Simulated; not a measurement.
# SnSe2 (P-3m1): notebook, part 2 of 2

The steps go on from the part before.

## (3) Relaxation of cell and atoms, PBE0

input reads:

```
crystal:
  lattice:
    - [3.811, 0.0, 0.0]
    - [-1.9055, 3.3004228138, 0.0]
    - [0.0, 0.0, 6.136]
  atoms:
    - { symbol: Sn, position: [0.0, 0.0, 0.0] }
    - { symbol: Se, position: [0.6666666667, 0.3333333333, 0.751] }
    - { symbol: Se, position: [0.3333333333, 0.6666666667, 0.249] }
hamiltonian:
  xc: pbe0
  pseudopotentials: { kind: paw }
kpoints:
  mp_grid: { grid: [6, 6, 4] }
scf:
  occupations: { method: fermi_dirac, width: 0.05 }
output:
  forces: true
  stress: true
  eigenvalues: true
relax:
  f_tol: 0.01
  max_steps: 40
  cell: { stress_tol: 0.05 }
```

Potentials or basis: built-in PAW.

Log:

```text
GPUs: using 1 of 1 available (devices: 1).
Engine: dft, x86_64-unknown-linux-gnu
Pseudopotentials: kind: paw
Pseudopotential: Sn, paw, valence charge 14, recommended cutoff 420 eV (normal), Sn.paw
Pseudopotential: Se, paw, valence charge 16, recommended cutoff 420 eV (normal), Se.paw
Functional definition: PBE0
  parameter a = 0.25
  parameter kappa = 0.804
  parameter beta = 0.06672455060314922
  exchange = (1 - a)*pbe_x(kappa = kappa, mu = beta*pi^2/3) + a*exact_x
  correlation = pbe_c(beta = beta)
device memory: the entry about to start is reckoned to put 0.9 GiB on a device that reports 68.6 GiB free (of which the cap on the GPU budget leaves the run 18.0 GiB)
GPU FFT provider: cuFFT
GPU libraries: cuBLAS 13.8.2, cuFFT 12.4.0, cuSOLVER 12.3.4
Crystal: 3 atoms, lattice volume = 77.178 Å³
Basis set: ecut = 420 eV, 1485 PW (Γ), exchange–correlation on 54×54×90 points (8 copies of the dense FFT grid, shifted against one another)
Bands: 28, of which v1, the nominal top of the filled ones, is band 23 counted from 1 (22 counted from 0)
Symmetry: 12 space group operations
Space group: P-3m1 (ITA 164), of the structure as read, at distance tolerance 4.3e-5 Å
k-points: 24 of 144
Non-local potential: Sn, projectors of the file, l = 0: 2, l = 1: 2, l = 2: 2, l = 3: 2
Non-local potential: Se, projectors of the file, l = 0: 2, l = 1: 2, l = 2: 3, l = 3: 1
PAW form: soft (Blöchl's): semilocal exchange-correlation on the pseudo side does not see the compensation charge
PAW frozen core: Sn, regenerated for the run's functional, and the local potential with it (the file was generated under x = pbe(κ = 0.804, μ = 0.2195149727645171), c = pbe(β = 0.06672455060314922))
PAW frozen core: Se, regenerated for the run's functional, and the local potential with it (the file was generated under x = pbe(κ = 0.804, μ = 0.2195149727645171), c = pbe(β = 0.06672455060314922))
PAW one-centre angular grid: Sn, 590 points (default); XC on 64 Gauss nodes
PAW one-centre angular grid: Se, 590 points (default); XC on 64 Gauss nodes
Initial density: superposition of atomic densities (neutral atoms: chi_scale 0, normalization atom), corrected by the library's trained network
Initial wavefunctions: pseudopotential atomic-orbital guess
GPU buffer pool allocated for 32805 grid points (all kernels)
GPU transforms: local potential and band sums: pruned to the plane-wave sphere, on 25×25×45
Functional: x = pbe(κ = 0.804, μ = 0.2195149727645171), c = pbe(β = 0.06672455060314922), warm-up for x = 0.75 pbe(κ = 0.804, μ = 0.2195149727645171) + 0.25 exact, c = pbe(β = 0.06672455060314922)
SCF iter   1: F=—  HF=-16963.264113 eV  |F-HF|=—  |Δ(HF+E_count)|=         —  Δρ=1.56e-3  dr2=2.20e-3  ethr=1.77e-3  ⟨swp⟩=7.3  Hψ=2594  notcnv=0
preconditioner: auto → none  [insulator: Δε(μ)=0.839 eV  Ē_g=16.248 eV  σ=0.050 eV  W_gap=1.00  n_scr=22 (ndim 8)  ℏωp=21.6 eV  f_vac=0.080  D(μ)=0.00/eV (n_scr^D=0)]
SCF iter   2: F=—  HF=-16963.264930 eV  |F-HF|=—  |Δ(HF+E_count)|=   8.17e-4  Δρ=8.35e-4  dr2=9.29e-4  ethr=4.78e-6  ⟨swp⟩=4.0  Hψ=2412  notcnv=0
SCF iter   3: F=—  HF=-16963.264835 eV  |F-HF|=—  |Δ(HF+E_count)|=   9.48e-5  Δρ=4.66e-4  dr2=1.22e-4  ethr=2.02e-6  ⟨swp⟩=3.8  Hψ=1364  notcnv=0
[... 519 lines left out ...]
Frozen-core exchange: fock
SCF iter   1: F=—  HF=-16969.627044 eV  |F-HF|=—  |Δ(HF+E_count)|=         —  Δρ=1.61e-6  dr2=1.98e-9  ethr=2.78e-9  ⟨swp⟩=11.3  Hψ=2033  notcnv=0
preconditioner: auto → none  [insulator: Δε(μ)=2.119 eV  Ē_g=11.980 eV  σ=0.050 eV  W_gap=1.00  n_scr=22 (ndim 8)  ℏωp=15.9 eV  f_vac=0.185  D(μ)=0.00/eV (n_scr^D=0)]
SCF iter   2: F=—  HF=-16969.627044 eV  |F-HF|=—  |Δ(HF+E_count)|=   1.19e-9  Δρ=9.16e-7  dr2=2.84e-10  ethr=3.37e-12  ⟨swp⟩=6.1  Hψ=2366  notcnv=0  defer=29
SCF iter   3: F=—  HF=-16969.627044 eV  |F-HF|=—  |Δ(HF+E_count)|=  3.20e-10  Δρ=5.60e-7  dr2=5.32e-11  ethr=1.00e-12  ⟨swp⟩=3.0  Hψ=1284  notcnv=0
SCF iter   4: F=-16969.627044 eV  HF=-16969.627044 eV  |F-HF|=3.64e-11  |Δ(HF+E_count)|=   2.03e-9  Δρ=7.59e-8  dr2=1.10e-11  ethr=1.00e-12  ⟨swp⟩=3.0  Hψ=1293  notcnv=0
SCF 33 converged in 4 iterations: F = -16969.627044 eV  dr2 = 1.10e-11
  Residual-converged pass: ⟨swp⟩=5.0  Hψ=2378  notcnv=0  max |occ|·‖R‖ = 9.6e-9 eV (tolerance 1.0e-8 eV)  dr2=1.14e-11  dr2_onsite=7.29e-13  max |Δocc| = 5.3e-20
hybrid outer 2: dexx = +2.423e-9 eV, tail = 6.48e-11 eV, Δε = 1.60e-4 eV (about 3.08e-6 eV left of the loop's levels), ΔF = 1.26e-5 eV/Å (tail 1.54e-5)
relax step   9: F+E_penalty+E_count = -16969.62704420 eV  Δ(F+E_penalty+E_count) = -3.512e-3 eV  max|allowed force component| = 4.934e-3 eV/Å  Δτ_max = 0.0000 Å  P = +0.012 GPa  Ω = 86.848 Å³  stress off target by 3.66e-2 GPa  SCF on the basis re-selected at this cell (its energy is not comparable with the rows above)  (13 SCF iters)
basis re-selected at this cell: Δ(F+E_penalty+E_count) = -3.512e-3 eV, ΔP = +0.011 GPa vs the last step (what re-selecting the basis moved, of the pressure what is left beyond the Pulay correction that the steps carried, after the strain that the cell walked since its last selection, with what the two solves' SCF thresholds leave and, on support functions, any second-order correction that the steps lacked; it is no measure of the basis error at this ecutwfc). The dense FFT grid was sized anew with the basis: this SCF ran on 27×27×48 points, the steps before it on 27×27×45, so part of this shift can come from that change (see relax.cell in the input reference). This SCF's stress stands 3.66e-2 GPa from its target on what of the cell is left free (relax.cell.stress_tol is 5.00e-2 GPa) and its largest allowed force component is 4.93e-3 eV/Å (relax.f_tol is 1.00e-2 eV/Å): within both
hybrid SCF converged: 2 outer / 13 inner (+0 warm-up), last move |dexx| = 2.42e-9 eV, tail = 6.48e-11 eV
Stability not checked: this state was not tested for a lower state beside it, because the functional holds exact exchange (a hybrid, or Hartree-Fock), whose exchange loop this test does not read (fock_operator; see scf.lower_state_search)
Free energy (F): -16969.627044 eV
Frozen-core exchange: fock
Harris-Foulkes:  -16969.627044 eV  (|F-HF|=3.64e-11)
Internal energy: -16969.627044 eV  (E = F + TS)
E sigma→0 (E₀):  -16969.627044 eV
Fermi energy:    6.666345 eV
--- Per-component energies (eV) ---
  E_band       = -1072.983964
  E_kinetic    = 422.390327
  E_local      = -6918.689911  (includes V_loc(G=0)·N_el)
  E_nonlocal   = -1223.789243
  E_hartree    = 3503.840052
  E_xc         = -451.475322
  E_vxc        = -224.044730  (∫ρ·V_xc dr)
  E_exx        = -192.062609  (= α·E_x^exact, valence–valence)
  E_paw        = -7914.043960  (= ΣΔE_a)
  E_vpaw       = 247.595932  (= ΣTr[D̂ρ^β])
  E_aug_tail   = -0.001236  (compensation charges beyond the density's cutoff)
  E_ewald      = -4193.876321
  E_core_change = -1.918821  (= ΣΔE_core)
  E_smearing   = -0.000000  (= −TS)
  E_closure    = -0.000001  (closes the sum)
  Σ components = -16969.627044   (vs F -16969.627044, Δ=3.64e-12)
--- Forces (eV/Å), atoms counted from 1 ---
  atom   1  Sn     0.00000000     0.00000000     0.00000000
  atom   2  Se     0.00000000    -0.00000000     0.00493421
  atom   3  Se     0.00000000     0.00000000    -0.00493421
  max |Σ_I F_I| component: 0.00e0 eV/Å
--- Stress (GPa, compression-positive) ---
       -0.000805      -0.000000       0.000000
        0.000000      -0.000805       0.000000
        0.000000       0.000000       0.036578
  P = ⅓ Tr σ = 0.0117 GPa (0.117 kbar)
--- Band table (eV; the first three rows and the last of 24) ---
  k-point 0: bands = ["-44.8767", "-44.8767", "-44.8767", "-44.8767", "-44.8426", "-44.8426", "-44.8424", "-44.8424", "-44.8282", "-44.8279", "-17.7289", "-17.7289", "-17.6685", "-17.6587", "-17.6587", "-9.4571", "-7.7973", "-0.6564", "4.9765", "4.9784", "4.9784", "5.4281", "5.4281", "8.2006", "10.1588", "11.8645", "11.8645", "14.4486"]
  k-point 1: bands = ["-44.8767", "-44.8767", "-44.8767", "-44.8767", "-44.8426", "-44.8426", "-44.8424", "-44.8424", "-44.8281", "-44.8279", "-17.7289", "-17.7289", "-17.6684", "-17.6587", "-17.6587", "-9.4305", "-7.8536", "-0.4453", "4.3218", "4.9619", "4.9619", "5.4517", "5.4517", "8.7560", "10.1423", "11.8153", "11.8153", "14.6964"]
  k-point 2: bands = ["-44.8767", "-44.8767", "-44.8767", "-44.8767", "-44.8426", "-44.8426", "-44.8424", "-44.8424", "-44.8281", "-44.8279", "-17.7289", "-17.7289", "-17.6684", "-17.6587", "-17.6587", "-9.4022", "-7.9107", "-0.2031", "3.7583", "4.9470", "4.9470", "5.4740", "5.4740", "9.2019", "10.1069", "11.7674", "11.7674", "15.0291"]
  k-point 23: bands = ["-44.8764", "-44.8764", "-44.8764", "-44.8764", "-44.8426", "-44.8426", "-44.8426", "-44.8424", "-44.8279", "-44.8279", "-17.7516", "-17.7516", "-17.6546", "-17.6546", "-17.6371", "-7.2550", "-7.2550", "-2.2593", "1.3408", "1.3408", "1.8186", "4.8821", "4.8821", "9.3010", "12.0924", "12.0924", "13.7051", "15.6206"]
--- Relaxed structure (8 steps of the walk, 7 accepted, 1 SCFs on fresh bases) ---
  F+E_penalty+E_count = -16969.62704420 eV   max|allowed force component| = 4.934e-3 eV/Å   (the final SCF, on the basis selected at the relaxed cell)
  cell:  # Å, volume = 86.8485 Å³
    - [3.8258407432152195, -3.676778648981723e-33, 5.886228607478087e-17]
    - [-1.9129203716076097, 3.3132752744579177, -2.943114303739044e-17]
    - [9.477275973657476e-17, 5.918809181675695e-33, 6.85137671503477]
  atoms:
    - { symbol: Sn, position: [-1.042366321272951e-34, -2.0768363803099657e-34, -1.4135621544791453e-19] }
    - { symbol: Se, position: [0.6666666666666665, 0.3333333333333332, 0.7723256461468678] }
    - { symbol: Se, position: [0.3333333333333332, 0.6666666666666664, 0.22767435385313206] }
```

Run time: 3.5 min. Hardware: 1 × NVIDIA H100 80GB HBM3 with 2 threads of AMD EPYC 7R13 (Zen 3), shared host; peak memory 3.3 GiB.

What came out:

```
Free energy                            : -16969.6270 eV
Relaxed volume                         : 28.95 Å³/atom
Relaxed cell                           : a = 3.826 Å, b = 3.826 Å, c = 6.851 Å, α = 90.00°, β = 90.00°, γ = 120.00°
Space group after relaxing (to 0.05 Å) : P-3m1 (No. 164)
Energy gained by relaxing              : 16.5 meV/atom
Ionic steps                            : 8
Pressure after relaxing                : 0.0 GPa
Largest force after relaxing           : 0.005 eV/Å
Band gap on the k mesh                 : 2.12 eV, indirect (least direct gap 2.56 eV)
```

Forces on the atoms (eV/Å):
```
Sn   0.000  0.000  0.000
Se   0.000  0.000  0.005
Se   0.000  0.000 -0.005
```

Step by step:
```tsv
step	energy change (eV)	largest force (eV/Å)	volume (Å³)
1	0.0000	0.3114	77.18
2	-0.0276	0.0040	80.06
3	-0.0373	0.0207	81.84
4	-0.0445	0.0138	84.28
5	-0.0458	0.0020	85.73
6	-0.0459	0.0001	86.60
7	-0.0458	0.0032	86.85
8	-0.0494	0.0049	86.85
```

Final structure:
```
CELL_PARAMETERS angstrom
3.82584 0.00000 0.00000
-1.91292 3.31328 0.00000
0.00000 0.00000 6.85138
ATOMIC_POSITIONS crystal
Sn 0.00000 0.00000 0.00000
Se 0.66667 0.33333 0.77233
Se 0.33333 0.66667 0.22767
```

Caveat: the plane-wave basis is chosen anew once the cell has moved, so the energies of steps on either side of that aren't comparable; spin-orbit coupling is left out, which moves the levels of the heavy elements; this functional lacks dispersion, which binds the layers, so the pressure and a relaxed spacing across them are unreliable; the PAW data sets come from PBE, with cores solved anew for the run's functional, which leaves a small shift of forces and pressure.
